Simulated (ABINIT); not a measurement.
CsCaF3, 5 atoms in the cell. The structure is cubic, space group Pm-3m (No. 221). The conventional cell has a = 4.403 Å, b = 4.403 Å, c = 4.403 Å, α = 90.00°, β = 90.00°, γ = 90.00°. Cs (site symmetry m-3m) has 12 F at 3.11 Å as nearest neighbours. Ca (site symmetry m-3m) has 6 F at 2.20 Å as nearest neighbours. F (site symmetry 4/mmm) has 2 Ca at 2.20 Å as nearest neighbours. The cell comes from a database or a generator and needn't be the stable form of this composition. The cell isn't the ideal one: cell relaxed at zero pressure by an earlier run.

```yaml
Program: ABINIT 10.8.3 (patched build)
Task: effective masses
Functional: LDA
Potentials_or_basis: PseudoDojo NC SR LDA v0.4.1 standard
Cutoff: 1143 eV
k_mesh: 4 × 4 × 4
Occupations: fixed
Spin: no spin polarisation
Cutoff_smearing_ecutsm_Ha: 0.5
k_points_of_the_masses: "[[0.0, 0.0, 0.0]]"
Bands_of_the_masses: "[[18, 21]]"
```

Potentials or basis: PseudoDojo NC SR LDA v0.4.1 standard.

Command:

```sh
$ abinit run.abi > log 2>&1
```

Hardware: 1 thread of Arm Neoverse V2 (shared host).

Task: Estimate the wall time of this run.

Result: Run time: 99 s on 1 thread of Arm Neoverse V2, with other jobs on the host, peak memory 0.44 GiB. Counts: scf iterations 63, mpi ranks 1, k points 10, bands 20, plane waves 7524.
